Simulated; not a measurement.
SbBr3 — ⁷⁹Br nuclear quadrupole resonance

Cell: a Materials Project structure (computed, not necessarily an observed phase), atoms as given.

```yaml
crystal:
  lattice:
    - [8.48625, 0.00000, 0.00000]
    - [0.00000, 9.94370, 0.00000]
    - [0.00000, 0.00000, 6.87425]
  atoms:
    - { symbol: Sb, position: [0.49378, 0.25000, 0.47907] }
    - { symbol: Sb, position: [0.00622, 0.75000, 0.97907] }
    - { symbol: Sb, position: [0.50622, 0.75000, 0.52093] }
    - { symbol: Sb, position: [0.99378, 0.25000, 0.02093] }
    - { symbol: Br, position: [0.32013, 0.93403, 0.63947] }
    - { symbol: Br, position: [0.07686, 0.25000, 0.66709] }
    - { symbol: Br, position: [0.17987, 0.06597, 0.13947] }
    - { symbol: Br, position: [0.17987, 0.43403, 0.13947] }
    - { symbol: Br, position: [0.42314, 0.75000, 0.16709] }
    - { symbol: Br, position: [0.92314, 0.75000, 0.33291] }
    - { symbol: Br, position: [0.67987, 0.06597, 0.36053] }
    - { symbol: Br, position: [0.82013, 0.93403, 0.86053] }
    - { symbol: Br, position: [0.67987, 0.43403, 0.36053] }
    - { symbol: Br, position: [0.82013, 0.56597, 0.86053] }
    - { symbol: Br, position: [0.32013, 0.56597, 0.63947] }
    - { symbol: Br, position: [0.57686, 0.25000, 0.83291] }
```

Atom numbers follow the list; atoms alike are taken as one site, whose name carries the number of the first.

Level of theory: DFT, PBE, plane waves and PAW, scalar-relativistic, 420 eV cutoff, Γ-centred 4×3×4 k-points, Fermi–Dirac smearing 0.02 eV.

⁷⁹Br: I = 3/2, Q = 308.7 mb (year-2017 value). Static lattice, zero field.

**Question.** Predict the zero-field ⁷⁹Br lines of each site.

**Answer.** For I = 3/2 there is one line, ν = (|C_Q|/2)(1 + η²/3)^½.

```
site                   atoms  V_zz (10²¹ V/m²)  C_Q (MHz)     η  line frequencies (MHz)
 Br5  5, 7, 8, 11, 12, 13, …              44.5        332  0.16                   166.8
 Br6            6, 9, 10, 16              46.8        350  0.04                   174.8
```

**Question.** And for Br-81 (I = 3/2, Q = 257.9 mb) on Br6?

**Answer.** C_Q scales with Q to 292 MHz, with lines at 146.0 MHz.

At Br5 and Br6 V_zz points along its bond to Sb (within 1°) in each case.

The largest force is 0.3 eV/Å, so the atoms aren't at the calculated equilibrium and relaxing them would move these values. Without spin–orbit coupling (the program notes it for Sb) the gradients can shift by some per cent, and by up to a factor of two, as the program warns.

The run took 1.7 min of wall time (1.7 min of CPU time) and 1.1 GiB at its peak, on 1 thread of Arm Neoverse V1 (aarch64; 8 cores open to the job, memory cap 2.5 GiB, no GPU), a shared host with a load of 0.3 a core.
